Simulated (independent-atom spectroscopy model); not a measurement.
Simulated survey. Each area is atoms × Dirac-Hartree-Slater cross section × dipole angular factor (unpolarised light) × TPP-2M mean free path, with flat transmission and tabulated elemental binding energies, so there are no chemical shifts. The TPP-2M gap parameter is set to 0, which shortens the paths if the solid is an insulator. Listed are full shells bound by more than 14 eV, with kinetic energy above 150 eV and area above 1 % of the strongest (a doublet is listed only if both partners pass the cuts on binding and kinetic energy, and then whole if its stronger partner passes 1 %); Auger lines and the 2s levels of N, O and F are left out, and shallow levels are bands in real solids. Conditions: photon energy 1486.7 eV, 54.7° between source and analyser; density 7.29 g/cm³.

Question: Which composition gives this spectrum?

```
binding energy (eV)  relative intensity
               18.7                13.6
               28.3                 1.3
               52.7                20.5
               91.3                 9.0
              100.0                25.5
              103.5                13.2
              159.5                13.3
              398.7                 6.9
              403.6                 3.6
              498.0                 4.6
              706.8                82.4
              719.9                42.1
              844.6                31.4
             1116.4               100.0
             1143.2                49.2
             1299.0                19.6
```

In this model the signal per atom, relative to the largest, is 1.00 for the peak at 1116.4, 0.415 for the peak at 398.7, 0.824 for the peak at 706.8.

A. Sc₂Ga₄Fe₇
B. ScGa₆Fe₆
C. ScGa₅Fe
D. Sc₂Ga₅Fe₅

Answer: B. Assignments: 18.7 Ga 3d, 28.3 Sc 3p, 52.7 Fe 3p, 91.3 Fe 3s, 100.0 Ga 3p3/2, 103.5 Ga 3p1/2, 159.5 Ga 3s, 398.7 Sc 2p3/2, 403.6 Sc 2p1/2, 498.0 Sc 2s, 706.8 Fe 2p3/2, 719.9 Fe 2p1/2, 844.6 Fe 2s, 1116.4 Ga 2p3/2, 1143.2 Ga 2p1/2, 1299.0 Ga 2s. Intensity over signal per atom gives Ga 100.0/1.00 ≈ 100, Sc 6.9/0.415 ≈ 17, Fe 82.4/0.824 ≈ 100, in the ratio 6 : 1 : 6.
